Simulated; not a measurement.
**AlAs: response to strain**

Aim: deform AlAs (equal xy, yz and zx engineering shear strains of -2 %) and compute stress, forces and field gradients with LAPW, PAW and all-electron datasets made for the crystal.

Program: an electronic-structure code. Level of theory: DFT PBEsol, scalar-relativistic. These are calculated values, not measurements.

**1. The structure to begin with**

The structure is cubic, space group F-43m (No. 216). The conventional cell has a = 5.661 Å, b = 5.661 Å, c = 5.661 Å, α = 90.00°, β = 90.00°, γ = 90.00°. Al (site symmetry -43m) is surrounded by 4 As at 2.45 Å. Around As (site symmetry -43m) lie 4 Al at 2.45 Å.

As a file:

```cif
data_structure
_symmetry_space_group_name_H-M 'P 1'
_symmetry_Int_Tables_number 1
_cell_length_a 4.0028
_cell_length_b 4.0028
_cell_length_c 4.0028
_cell_angle_alpha 60.000
_cell_angle_beta 60.000
_cell_angle_gamma 60.000
_cell_volume 45.35
loop_
_atom_site_label
_atom_site_type_symbol
_atom_site_fract_x
_atom_site_fract_y
_atom_site_fract_z
_atom_site_occupancy
Al1 Al 0.00000 0.00000 0.00000 1
As1 As 0.75000 0.75000 0.75000 1
```

Atoms are numbered in the order of the input: Al1, As2.

**2. The deformed structure**

Space group F-43m before, R3m after.

**3. Full-potential LAPW**

File input.yaml:

```yaml
crystal:
  lattice:
    - [-0.056608, 2.802096, 2.802096]
    - [2.802096, -0.056608, 2.802096]
    - [2.802096, 2.802096, -0.056608]
  atoms:
    - { symbol: Al, position: [0.0, 0.0, 0.0] }
    - { symbol: As, position: [0.75, 0.75, 0.75] }
kpoints:
  mp_grid: { grid: [10, 10, 10] }
  band_path:
    path:
      - [0.0, 0.0, 0.0]
      - [0.5, 0.5, 0.5]
      - [0.2551801333, 0.5, 0.7448198667]
      - [-0.2551801333, 0.2551801333, 0.5]
      - [0.0, 0.0, 0.5]
      - [0.0, 0.0, 0.0]
      - [-0.3775900666, 0.0, 0.3775900666]
      - [0.0, 0.3775900666, 0.6224099334]
      - [0.0, 0.5, 0.5]
    npoints: 5
scf:
  occupations: { method: fermi_dirac, width: 0.05 }
hamiltonian:
  xc: pbesol
  pseudopotentials: { kind: all_electron, lapw: { basis_error: 0.0005 } }
output:
  forces: true
  stress: true
  eigenvalues: true
```

On the command line:

```sh
> dft run input.yaml --threads 1 --pin off --max-ram 3072MiB --backend cpu --events-out ev --progress --plain --runs-dir out
```

Log (excerpt; [...] marks lines left out):

```text
LAPW: plane waves up to 8.821 Å⁻¹, error target 5.0e-4 eV per atom; small_component_spin mean_spin; Al in spheres of 1.119 Å, 11 of its electrons in bands, Dirac shells []; As in spheres of 1.283 Å, 23 of its electrons in bands, Dirac shells []
[...]
Pseudopotentials: kind: all_electron
Pseudopotential: Al, LAPW, valence charge 11, Koelling and Harmon's equation, gaussian nucleus
Pseudopotential: As, LAPW, valence charge 23, Koelling and Harmon's equation, gaussian nucleus
Functional definition: PBEsol
[...]
Crystal: 2 atoms, lattice volume = 45.336 Å³
Basis set: ecut = 296.4645732198645 eV, 531 PW (Γ), exchange–correlation at level 2
Bands: 21, of which v1, the nominal top of the filled ones, is band 17 counted from 1 (16 counted from 0)
Symmetry: 6 space group operations
Space group: R3m (ITA 160), of the structure as read, at distance tolerance 3.6e-5 Å
k-points: 116 of 1000 (time reversal used)
[...]
SCF iter   1: F=—  HF=-68076.512720 eV  |F-HF|=—  |Δ(HF+E_count)|=         —  Δρ=3.57e-2  dr2=8.49e-1  ethr=2.49e-3  ⟨swp⟩=2.0  Hψ=15891  notcnv=0
[...]
the basis was enlarged: its passes take 293.4 KiB over the memory plan, 1 of 1 planned eigensolver slots
[...]
SCF iter   7: F=-68076.269214 eV  HF=-68076.269214 eV  |F-HF|=6.49e-9  |Δ(HF+E_count)|=   1.65e-7  Δρ=4.34e-6  dr2=6.99e-9  ethr=4.05e-10  ⟨swp⟩=3.0  Hψ=7095  notcnv=0
[...]
NSCF: frozen V_eff on 41 k-points
SCF converged after 7 iterations
Free energy (F): -68076.269214 eV
[...]
E sigma→0 (E₀):  -68076.269214 eV
Entropy (-TS):   -0.000000 eV (-0.000 meV/atom)
Fermi energy:    7.957972 eV
[...]
--- Forces (eV/Å), atoms counted from 1 ---
  atom   1  Al     0.18017872     0.18017872     0.18017872
  atom   2  As    -0.18016723    -0.18016723    -0.18016723
[...]
--- Stress (GPa, compression-positive) ---
        0.641356       1.605178       1.605178
        1.605178       0.641356       1.605178
        1.605178       1.605178       0.641356
  P = ⅓ Tr σ = 0.6414 GPa (6.414 kbar)
--- Band table (eV; the first three rows and the last of 116) ---
  k-point 0: bands = ["-176.3078", "-119.8709", "-119.8709", "-119.8649", "-95.2414", "-56.9220", "-56.9220", "-56.9179", "-27.1352", "-27.1352", "-27.1336", "-27.1234", "-27.1234", "-4.6247", "7.2366", "7.2366", "7.3366", "9.2045", "11.4088", "11.4088", "11.8619"]
[...]
```

Run time: 52 s. Hardware: 1 thread of Arm Neoverse V1, shared host; peak memory 0.44 GiB.

In short: pressure 0.64 GPa; gap 1.25 eV, indirect from Γ to F; largest force 0.312 eV/Å.

**4. PAW with frozen cores**

File input.yaml:

```yaml
crystal:
  lattice:
    - [-0.056608, 2.802096, 2.802096]
    - [2.802096, -0.056608, 2.802096]
    - [2.802096, 2.802096, -0.056608]
  atoms:
    - { symbol: Al, position: [0.0, 0.0, 0.0] }
    - { symbol: As, position: [0.75, 0.75, 0.75] }
kpoints:
  mp_grid: { grid: [10, 10, 10] }
scf:
  occupations: { method: fermi_dirac, width: 0.05 }
hamiltonian:
  xc: pbesol
  pseudopotentials: { kind: paw }
output:
  forces: true
  stress: true
  eigenvalues: true
  efg: { contact_densities: true }
```

On the command line:

```sh
> dft run input.yaml --threads 1 --pin off --max-ram 3072MiB --backend cpu --events-out ev --progress --plain --runs-dir out
```

Log (excerpt; [...] marks lines left out):

```text
[...]
Pseudopotentials: kind: paw
Pseudopotential: Al, paw, valence charge 3, recommended cutoff 420 eV (normal)
Pseudopotential: As, paw, valence charge 15, recommended cutoff 420 eV (normal)
Functional definition: PBEsol
[...]
Crystal: 2 atoms, lattice volume = 45.336 Å³
Basis set: ecut = 420 eV, 887 PW (Γ), exchange–correlation on 54×54×54 points (8 copies of the dense FFT grid, shifted against one another)
Bands: 13, of which v1, the nominal top of the filled ones, is band 9 counted from 1 (8 counted from 0)
Symmetry: 6 space group operations
Space group: R3m (ITA 160), of the structure as read, at distance tolerance 3.6e-5 Å
k-points: 116 of 1000 (time reversal used)
[...]
SCF iter   1: F=—  HF=-5338.431259 eV  |F-HF|=—  |Δ(HF+E_count)|=         —  Δρ=2.73e-3  dr2=5.92e-3  ethr=1.77e-3  ⟨swp⟩=5.6  Hψ=9133  notcnv=0
[...]
Fermi energy:    6.962873 eV
[...]
--- Forces (eV/Å), atoms counted from 1 ---
  atom   1  Al     0.18046556     0.18046556     0.18046556
  atom   2  As    -0.18046580    -0.18046580    -0.18046580
[...]
--- Stress (GPa, compression-positive) ---
        0.662374       1.608148       1.608148
        1.608148       0.662374       1.608148
        1.608148       1.608148       0.662374
  P = ⅓ Tr σ = 0.6624 GPa (6.624 kbar)
--- PAW observables at the nuclei: V_zz in 10²¹ V/m², potentials from the cell's mean, atoms counted from 1 ---
  atom   1  Al V_zz =    -0.580526   η = 0.0000   by run symmetry: allowed
            electrostatic potential = -1227.487299 V   contact ρ = 10043.397897 e/Å³
  atom   2  As V_zz =    -2.037011   η = 0.0000   by run symmetry: allowed
            electrostatic potential = -4513.181006 V   contact ρ = 235043.768051 e/Å³
--- Band table (eV; the first three rows and the last of 116) ---
  k-point 0: bands = ["-28.1297", "-28.1297", "-28.1279", "-28.1177", "-28.1177", "-5.6164", "6.2407", "6.2407", "6.3413", "8.2077", "10.4161", "10.4161", "10.8686"]
[...]
```

It took 7.6 s on 1 thread of Arm Neoverse V1, shared host; peak memory 0.4 GiB.

Read from it: pressure 0.66 GPa; gap on the k mesh 1.25 eV; largest force 0.313 eV/Å; Vzz Al1 -0.58 (η = 0.00), As2 -2.04 (η = 0.00) (10²¹ V/m²).

**5. Datasets made for this crystal**

Edit input.yaml of step 4 so:

```diff
@@ -14,3 +14,3 @@
   xc: pbesol
-  pseudopotentials: { kind: paw }
+  pseudopotentials: { kind: all_electron, datasets: crystal }
 output:
```

On the command line:

```sh
> dft run input.yaml --threads 1 --pin off --max-ram 3072MiB --backend cpu --events-out ev --progress --plain --runs-dir out
```

Log (excerpt; [...] marks lines left out):

```text
[...]
Pseudopotentials: kind: all_electron
Pseudopotential: Al, paw, valence charge 11, recommended cutoff 180 eV (normal), Koelling and Harmon's equation, gaussian nucleus
Pseudopotential: As, paw, valence charge 15, recommended cutoff 180 eV (normal), Koelling and Harmon's equation, gaussian nucleus
Functional definition: PBEsol
[...]
Crystal: 2 atoms, lattice volume = 45.336 Å³
Basis set: ecut = 180 eV, 259 PW (Γ), exchange–correlation on 48×48×48 points (8 copies of the dense FFT grid, shifted against one another)
Bands: 8, of which v1, the nominal top of the filled ones, is band 4 counted from 1 (3 counted from 0)
Symmetry: 6 space group operations
Space group: R3m (ITA 160), of the structure as read, at distance tolerance 3.6e-5 Å
k-points: 116 of 1000 (time reversal used)
[...]
--- Forces (eV/Å), atoms counted from 1 ---
  atom   1  Al     0.18019822     0.18019822     0.18019822
  atom   2  As    -0.18019851    -0.18019851    -0.18019851
[...]
--- Stress (GPa, compression-positive) ---
        0.639108       1.605223       1.605223
        1.605223       0.639108       1.605223
        1.605223       1.605223       0.639108
  P = ⅓ Tr σ = 0.6391 GPa (6.391 kbar)
  It holds what live shells' own plane waves past their cutoff add
--- PAW observables at the nuclei: V_zz in 10²¹ V/m², potentials from the cell's mean, atoms counted from 1 ---
  atom   1  Al V_zz =    -0.563875   η = 0.0000   by run symmetry: allowed
            electrostatic potential = -1226.102070 V   contact ρ = 10049.462897 e/Å³
  atom   2  As V_zz =    -2.026094   η = 0.0000   by run symmetry: allowed
            electrostatic potential = -4511.490254 V   contact ρ = 235112.907512 e/Å³
--- Band table (eV; the first three rows and the last of 116) ---
  k-point 0: bands = ["-4.6247", "7.2366", "7.2366", "7.3366", "9.2046", "11.4089"]
[...]
```

Wall time 12 s (1 thread of Arm Neoverse V1, shared host); peak memory 0.46 GiB.

In short: pressure 0.64 GPa; gap on the k mesh 1.25 eV; largest force 0.312 eV/Å; Vzz Al1 -0.56 (η = 0.00), As2 -2.03 (η = 0.00) (10²¹ V/m²).

**6. Stress and forces compared**

Stress (GPa, compression positive):

| method | xx | yy | zz | yz | xz | xy |
| --- | --- | --- | --- | --- | --- | --- |
| LAPW | 0.64 | 0.64 | 0.64 | 1.61 | 1.61 | 1.61 |
| PAW | 0.66 | 0.66 | 0.66 | 1.61 | 1.61 | 1.61 |
| crystal datasets | 0.64 | 0.64 | 0.64 | 1.61 | 1.61 | 1.61 |

Forces (eV/Å):

| atom | LAPW x | LAPW y | LAPW z | PAW x | PAW y | PAW z | crystal datasets x | crystal datasets y | crystal datasets z |
| --- | --- | --- | --- | --- | --- | --- | --- | --- | --- |
| Al1 | 0.180 | 0.180 | 0.180 | 0.180 | 0.180 | 0.180 | 0.180 | 0.180 | 0.180 |
| As2 | -0.180 | -0.180 | -0.180 | -0.180 | -0.180 | -0.180 | -0.180 | -0.180 | -0.180 |

| method | pressure (GPa) | gap on the k mesh (eV) | largest force (eV/Å) | Vzz Al1 (10²¹ V/m²) | Vzz As2 (10²¹ V/m²) | SCF cycles, all passes |
| --- | --- | --- | --- | --- | --- | --- |
| LAPW | 0.64 | 1.25 | 0.312 | – | – | 7 |
| PAW | 0.66 | 1.25 | 0.313 | -0.58 | -2.04 | 6 |
| crystal datasets | 0.64 | 1.25 | 0.312 | -0.56 | -2.03 | 8 |

**7. Outcome**

```
                                 quantity                                           value
                                 pressure  LAPW 0.64, PAW 0.66, crystal datasets 0.64 GPa
largest shear or deviatoric stress (LAPW)                                        1.61 GPa
```

The largest part of the stress beyond the pressure is 1.61 GPa in size; the atoms are carried along and not relaxed. No run of the undeformed cell stands beside it, so the pressure holds what the given cell had before the change. PAW: stress within 0.02 GPa of LAPW, forces within 1 meV/Å. Crystal datasets: stress within 0.01 GPa of LAPW, forces within 1 meV/Å.
